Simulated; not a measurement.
# One atom moved over a plane in CsIO3

These are results of an electronic-structure code, DFT LDA, scalar-relativistic, plane waves, PAW, not measurements. Settings: plane waves to 420 eV, k-mesh 6×6×6 (Γ-centred), Gaussian smearing 0.05 eV. Spin–orbit coupling is left out, which matters for the heavy elements here. No spin polarisation. Energies are free energies at this smearing, counted from the undisturbed cell; pressure is positive in compression.

Reference structure (as given, not relaxed at this level; it stands at -8.4 GPa):

```yaml
crystal:
  lattice:
    - [3.30255, 1.90673, 2.69567]
    - [-3.30255, 1.90673, 2.69567]
    - [0.00000, -3.81346, 2.69567]
  atoms:
    - { symbol: Cs, position: [0.31190, 0.31190, 0.31190] }
    - { symbol: I, position: [0.80330, 0.80330, 0.80330] }
    - { symbol: O, position: [0.81170, 0.39860, 0.81170] }
    - { symbol: O, position: [0.81170, 0.81170, 0.39860] }
    - { symbol: O, position: [0.39860, 0.81170, 0.81170] }
```

Atom 1 (Cs) is moved by p along (0.000, 1.000, 0.000) and q along (0.000, 0.000, 1.000) (Å), all else fixed. Points are written (p, q).

Energy above the undisturbed cell in eV/cell (a dash: not computed):

```csv
p \ q,-0.200,-0.100,0.000,0.200
-0.200,0.06,0.04,0.03,0.04
0.000,0.03,–,0.00,0.02
0.200,0.06,–,0.03,0.05
```

Pressure in GPa:

```csv
p \ q,-0.200,-0.100,0.000,0.200
-0.200,-8.1,-8.2,-8.1,-7.8
0.000,-8.3,–,-8.4,-8.0
0.200,-8.1,–,-8.1,-7.8
```

Gap on the k-mesh in eV:

```csv
p \ q,-0.200,-0.100,0.000,0.200
-0.200,2.12,2.12,2.11,2.08
0.000,2.12,–,2.11,2.09
0.200,2.12,–,2.11,2.07
```

Cost: 10 of the runs behind this (LDA single point; inputs of 5 atoms) took 5.2 to 13 s of wall time each (median 11 s), on one thread (processor not recorded). The program was a development build.
